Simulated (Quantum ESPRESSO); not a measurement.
# SiS2 under changes of volume

One of the cells (22.339 Å³/atom); the others are scaled copies at fixed shape and fractional positions:

```xyz
6
Lattice="-2.7796 2.7796 4.3370 2.7796 -2.7796 4.3370 2.7796 2.7796 -4.3370" Properties=species:S:1:pos:R:3 pbc="T T T"
S     1.3898    1.5732    3.2527
S     1.5732   -1.3898    5.4212
S     1.2064    4.1694    1.0842
S     1.3898    1.2064   -1.0842
Si    0.0000    0.0000    0.0000
Si    0.0000    2.7796    2.1685
```

The cell comes from a database or a generator and needn't be the stable form of this composition.

- Program: Quantum ESPRESSO 7.5
- Functional: PBE
- Potentials or basis: SSSP 1.3 efficiency PBE
- Cutoff: 748 eV
- Density cutoff: 5987 eV
- k mesh: 7 × 7 × 7
- Occupations: fermi-dirac, width 0.05 eV
- Spin: no spin polarisation

| volume (Å³/atom) | energy over the lowest point (meV/atom) | pressure (GPa) | gap on the mesh (eV) | largest force (eV/Å) |
| --- | --- | --- | --- | --- |
| 20.999 | ? | ? | ? | ? |
| 21.446 | 25.80 | 5.8 | 3.18 | 0.737 |
| 21.892 | 12.25 | 3.9 | 3.21 | 0.486 |
| 22.339 | 3.82 | 2.2 | 3.24 | 0.254 |
| 22.786 | 0.00 | 0.6 | 3.27 | 0.039 |
| 23.233 | 0.32 | -0.8 | 3.27 | 0.160 |
| 23.679 | 4.37 | -2.1 | 3.23 | 0.344 |

Question: What does the run at 20.999 Å³/atom give?

Answer: Energy over the lowest point 45.03 meV/atom; pressure 8.0 GPa; gap on the mesh 3.15 eV; largest force 1.009 eV/Å.

Worked out: A Birch-Murnaghan fit of order 3 (a polynomial in V^(-2/3)) to the other rows has its minimum at 22.97 Å³/atom with B0 = V·E''(V) = 73 GPa and B' = 4.5 at fixed shape and positions, which overstates the stiffness. It gives 45.10 meV/atom at 20.999 Å³/atom, against the run's 45.03, and -dE/dV = 8.0 GPa, against 8.0. A parabola through the other rows of the gap, of slope 3.61 eV per unit of ln V there, extrapolates to 3.11 eV, against the run's 3.15.

Energies are extrapolated to zero smearing.

Caveats: an odd mesh through Γ misses points on the zone boundary, where band edges often lie; forces of over 1 eV/Å show positions far from the minimum, so gaps and moduli don't describe the material at rest (some runs).

Cost: 7 timed runs behind this (PBE single point; inputs of 6 atoms) took 39 to 44 s of wall time each (median 42 s), on 2 MPI ranks of AMD EPYC 9R45 (Zen 5). Launch command: `OMP_NUM_THREADS=1 mpirun -n 2 pw.x -nk 2 -in pw.in > pw.out`. The hosts were shared with other jobs.
